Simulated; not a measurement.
Simulated. Plane-wave DFT: an element X is put into a periodic supercell of the crystal below and the atoms relax. X is one of the candidates, and is told by the neutral defect's formation energy over the elements (uncorrected), its moments where the run had spin, and its relaxed neighbours, eight at most.

```
cell
1.0
     5.8830   -1.6614   -0.0013
     5.8830    1.6614   -0.0013
    -2.2404    0.0000    5.2492
Gd Mo C
2 2 3
Direct
  0.3915 0.3915 0.1804
  0.6085 0.6085 0.8196
  0.1579 0.1579 0.3255
  0.8421 0.8421 0.6745
  0.2497 0.2497 0.7329
  0.7503 0.7503 0.2671
  0.0000 0.0000 0.0000
```

| quantity | value |
| --- | --- |
| host atoms in supercell | 21 |
| functional | PBEsol |
| wave cutoff | 420 eV |
| k mesh | 4, 4, 3 |
| k shift | 0.5, 0.5, 0 mesh steps |
| gaussian smearing | 0.05 eV |
| start displacement | 0.03 angstrom |
| electrons started on | no chosen atoms |
| candidate elements | O, F, Ti, Cu, Nb, Ba |
| found formation energy | 0.452 eV |
| found moment change of cell | -7.31 muB |
| found absolute moment of cell | 36.11 muB |
| found largest move from host sites | 0.303 angstrom |
| found added atom moment | 0.02 muB |

```json
{"supercell vector": "A", "supercell times a (host cell vectors)": "-1", "supercell times b (host cell vectors)": "0", "supercell times c (host cell vectors)": "-1"}
{"supercell vector": "B", "supercell times a (host cell vectors)": "1", "supercell times b (host cell vectors)": "-1", "supercell times c (host cell vectors)": "-1"}
{"supercell vector": "C", "supercell times a (host cell vectors)": "1", "supercell times b (host cell vectors)": "-2", "supercell times c (host cell vectors)": "0"}
```

```csv
change element,change kind,change place a (host cell vectors),change place b (host cell vectors),change place c (host cell vectors)
X,on Gd,0.3915,-0.6085,-0.8196
```

| found neighbour element | found neighbour distance (angstrom) |
| --- | --- |
| C | 2.106 |
| C | 2.381 |
| C | 2.403 |
| C | 2.434 |
| C | 2.438 |
| Mo | 2.948 |
| Mo | 2.961 |
| Mo | 3.041 |

Problem. Which element is X?

Solution. Ti.

Caveats: Gd without a U keeps its half-filled shell, but its 4f levels lie too near the Fermi level; open f or d shells may hold a state above the lowest; one random start near the defect, so other minima are possible; the supercell is small.

Wall-clock times: PBEsol single point (21 atoms), 14 s; PBEsol cell relaxation (7 atoms), 44 s; PBEsol relaxation (21 atoms), 95 s. They ran on 8 threads of AMD EPYC 9R45 (Zen 5). Launch command: `dft run input.yaml --threads 8 --pin off --max-ram 14336MiB --backend cpu --events-out ev --progress --plain --runs-dir out`. This isn't a like-for-like benchmark. The machines were shared with other jobs. The program was a development build.
